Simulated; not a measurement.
## Straining TePtSe

Method: DFT PBEsol, scalar-relativistic, plane waves, PAW. Run with 420 eV cutoff, 12×12×8 k-mesh, Gaussian smearing of 0.10 eV, no spin polarisation.

The relaxed crystal:

```xyz
3
Lattice="3.9124 0.0000 0.0000 -1.9562 3.3883 0.0000 0.0000 0.0000 4.9472" Properties=species:S:1:pos:R:3 pbc="T T T"
Te    0.0000    0.0000    1.3310
Pt    0.0000    2.2588    4.9001
Se    1.9562    1.1294    3.6633
```

Deformation: biaxial strain in the a-b plane, with the length and tilt of c and the atoms relaxed, all within the symmetry that the strain leaves. Energies are extrapolated to zero smearing. Stress is positive in compression, on the Cartesian axes of the cell above.

Spin–orbit coupling is left out, which can shift energies with elements as heavy as these.

```tsv
strain (%)	ΔE (meV/atom)	a (Å)	b (Å)	c (Å)	σxx (GPa)	σyy (GPa)	σzz (GPa)
-2.0	10.1	3.834	3.834	5.080	3.67	3.67	-0.01
+0.0	0.0	3.912	3.912	4.947	0.00	0.00	-0.01
+2.0	9.6	3.991	3.991	4.823	-3.45	-3.45	0.00
```

Wall-clock times with 3 atoms in the input, where recorded: PBEsol single point, 21 s; PBEsol cell relaxation (2 runs), 4.7 to 4.8 min each. They ran on one thread (processor not recorded). Each time covers all that its run computed. The program was a development build.
